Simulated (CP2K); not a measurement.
## CrCuO2 under changes of volume

One of the cells (10.911 Å³/atom); the others are scaled copies at fixed shape and fractional positions:

```xyz
4
Lattice="5.9529 0.0000 0.0000 5.2103 2.8792 0.0000 5.2103 1.3438 2.5463" Properties=species:S:1:pos:R:3 pbc="T T T"
Cu    0.0000    0.0000    0.0000
Cr    8.1868    2.1115    1.2732
O    14.6065    3.7673    2.2715
O     1.7670    0.4557    0.2748
```

| Item | Value |
| --- | --- |
| Program | CP2K 2026.2 |
| Functional | PBEsol |
| Potentials or basis | GTH_POTENTIALS Cu GTH-PBE-q11, Cr GTH-PBE-q14; POTENTIAL_UZH O GTH-PBE-q6; TZVP-MOLOPT-SR-GTH, TZVP-MOLOPT-PBE-GTH basis |
| Density cutoff | 8163 eV |
| k mesh | 10 × 10 × 10 |
| Occupations | fermi-dirac, width 0.05 eV |
| Spin | collinear spin, ferromagnetic start |
| Starting moments | [0.6, 3.0, 0.0, 0.0] μB |

| volume (Å³/atom) | energy over the lowest point (meV/atom) | pressure (GPa) | largest force (eV/Å) |
| --- | --- | --- | --- |
| 10.256 | 20.00 | 11.8 | 0.100 |
| 10.474 | 7.27 | 7.0 | 0.156 |
| 10.692 | 0.82 | 2.6 | 0.207 |
| 10.911 | 0.00 | -1.3 | 0.255 |
| 11.129 | 4.21 | -4.8 | 0.299 |
| 11.347 | ? | ? | ? |
| 11.565 | 25.64 | -10.7 | 0.378 |

Q: What does the run at 11.347 Å³/atom give?

A: Energy over the lowest point 12.91 meV/atom; pressure -7.9 GPa; largest force 0.340 eV/Å.

Worked out: A Birch-Murnaghan fit of order 3 (a polynomial in V^(-2/3)) to the other rows has its minimum at 10.83 Å³/atom with B0 = V·E''(V) = 191 GPa and B' = 4.5 at fixed shape and positions, which overstates the stiffness. It gives 12.92 meV/atom at 11.347 Å³/atom, against the run's 12.91, and -dE/dV = -7.9 GPa, against -7.9.

Energies are extrapolated to zero smearing.

Caveats: the potentials were made for another functional, which shifts forces and pressure; the basis of atomic orbitals isn't converged, which shifts pressures, moduli and gaps; only a ferromagnetic start was run, and an antiferromagnetic order may lie lower in energy.

Time and hardware: 7 timed runs behind this (PBEsol single point; inputs of 4 atoms) took 3.6 to 5.1 min of wall time each (median 3.9 min), on 4 MPI ranks of Arm Neoverse V2. Launch command: `OMP_NUM_THREADS=1 mpirun -n 4 cp2k.psmp -i crcuo2_eos.inp -o crcuo2_eos.out`. The hosts were shared with other jobs, which can slow a run.
